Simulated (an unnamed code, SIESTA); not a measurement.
This is a calculation of CrBr2 for SIESTA 5.4.2. The cell is a database's computed one, not the measured one.

The input CrBr2.fdf:

```
SystemName                      CrBr2
SystemLabel                     CrBr2
NumberOfSpecies                 2
NumberOfAtoms                   3
%block ChemicalSpeciesLabel
  1  35 Br
  2  24 Cr
%endblock ChemicalSpeciesLabel

LatticeConstant                 1.0 Ang
%block LatticeVectors
     3.7446690000    -1.8310550000     0.0000000000
     3.7446690000     1.8310550000     0.0000000000
    -0.7268470000     0.0000000000     6.4659460000
%endblock LatticeVectors
AtomicCoordinatesFormat         Fractional
%block AtomicCoordinatesAndAtomicSpecies
     0.3542260000     0.3542260000     0.7667720000  1  Br
     0.6457740000     0.6457740000     0.2332280000  1  Br
     0.0000000000     0.0000000000     0.0000000000  2  Cr
%endblock AtomicCoordinatesAndAtomicSpecies

%block kgrid.MonkhorstPack
    8   0   0  0.0
    0   8   0  0.0
    0   0   4  0.0
%endblock kgrid.MonkhorstPack
XC.Functional                   GGA
XC.Authors                      PBEsol
PAO.BasisSize                   DZP
PAO.EnergyShift                 0.003 Ry
Mesh.Cutoff                     800 Ry
Spin                            polarized
%block DM.InitSpin
    1   0.000
    2   0.000
    3   3.000
%endblock DM.InitSpin
OccupationFunction              FD
ElectronicTemperature           0.05 eV
MaxSCFIterations                200
SCF.MustConverge                false
SCF.Mixer.Method                Pulay
SCF.Mixer.Weight                0.1
SCF.Mixer.History               10
SCF.DM.Tolerance                5.0e-05
SCF.H.Tolerance                 1.0e-03 eV
WriteForces                     true
Charge.Mulliken                 end
Charge.Hirshfeld                end
Charge.Voronoi                  end
SaveRho                         true
SaveElectrostaticPotential      true
%block PAO.Basis
  Cr 5
  n=3 0 2
    2.890 0.000
  n=4 0 2
    8.651 0.000
  n=3 1 2
    3.273 0.000
  n=4 1 1
    8.651
  n=3 2 2
    6.355 0.000
%endblock PAO.Basis
```

Potentials or basis: PseudoDojo 0.4 standard (PBEsol files), converted to PSML, two zetas on semicore shells, DZP (energy shift 0.003 Ry; two zetas on semicore shells).

Run with:

```bash
$ siesta CrBr2.fdf > CrBr2.out 2>&1
```

What does the same run look like in the unnamed code? Potentials or basis there: all-electron LAPW, scalar-relativistic.

As run (cutoffs and basis follow the program's own potentials, and thresholds, step limits or extra output files can differ):

Contents of input.yaml:

```yaml
crystal:
  lattice:
    - [3.744669, -1.831055, 0.0]
    - [3.744669, 1.831055, 0.0]
    - [-0.726847, 0.0, 6.465946]
  atoms:
    - { symbol: Br, position: [0.354226, 0.354226, 0.766772] }
    - { symbol: Br, position: [0.645774, 0.645774, 0.233228] }
    - { symbol: Cr, position: [0.0, 0.0, 0.0], spin: 3.0 }
kpoints:
  mp_grid: { grid: [8, 8, 4] }
scf:
  occupations: { method: fermi_dirac, width: 0.05 }
hamiltonian:
  xc: pbesol
  pseudopotentials: { kind: all_electron, lapw: { basis_error: 0.001 } }
magnetization:
  spin_polarized: true
output:
  forces: true
  stress: true
  eigenvalues: true
  populations: true
```

Potentials or basis: all-electron LAPW, scalar-relativistic.

The run is started by

```console
$ dft run input.yaml --threads 4 --pin off --max-ram 12288MiB --backend cpu --events-out ev --progress --plain --runs-dir out
```

Both were run:

|  | SIESTA | unnamed code |
| --- | --- | --- |
| Pressure | -2.1 GPa | -2.4 GPa |
| Net moment | 4.00 μB per cell | 4.00 μB per cell |

Where the unnamed code's input types no cutoff or centring, it takes its own default and a Γ-centred mesh.

The magnetic state is the one that the start led to; the real crystal's order can differ.

Pressure is positive in compression.

Wall-clock times with 3 atoms in the input: PBEsol single point in the unnamed code, 32 s on 4 threads, on Arm Neoverse V2. The hosts were shared, and the unnamed code was a development build.
